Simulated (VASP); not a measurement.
Here is a VASP 6.6.1 calculation.

Contents of INCAR:

```
ALGO = Normal
EDIFF = 1E-7
ENCUT = 520
GGA = PE
ISIF = 2
ISMEAR = 0
IVDW = 12
LASPH = T
LCHARG = F
LREAL = F
LWAVE = F
NBANDS = 20
NELM = 100
PREC = Accurate
SIGMA = 0.02
```

KPOINTS

```
k-points
0
Gamma
  9 9 6
```

File POSCAR:

```
CaH2O2
1.0
    3.5861405520      0.0000000000      0.0000000000
   -1.7930702760      3.1056888196      0.0000000000
    0.0000000000      0.0000000000      4.7782222287
Ca H O
1 2 2
Direct
    0.0000000000      0.0000000000      0.0000000000
    0.3333333333      0.6666666667      0.5572948015
    0.6666666667      0.3333333333      0.4427051985
    0.3333333333      0.6666666667      0.7604656085
    0.6666666667      0.3333333333      0.2395343915
```

Potentials or basis: VASP PAW PBE potentials, release 64 (Ca_sv, H, O).

Command:

```console
$ cat potpaw_PBE.64/Ca_sv/POTCAR potpaw_PBE.64/H/POTCAR potpaw_PBE.64/O/POTCAR > POTCAR
$ mpirun -np 1 vasp_std > vasp.out
```

(1) Estimate the band gap on the k mesh.

(2) Estimate the pressure.

(3) What does it give for the largest force?

(4) Estimate the dispersion energy per atom.

Answers

(1) 4.30 eV, direct.

(2) 0.4 GPa.

(3) 0.125 eV/Å.

(4) -0.121 eV.

Caveat: an odd mesh through Γ misses points on the zone boundary, where band edges often lie.

Cost: the PBE+D3(BJ) single point behind this (5 atoms in its input) took 32 s of wall time on one MPI rank of Intel Xeon 6975P-C (Granite Rapids). The host was shared, so the time is rough.
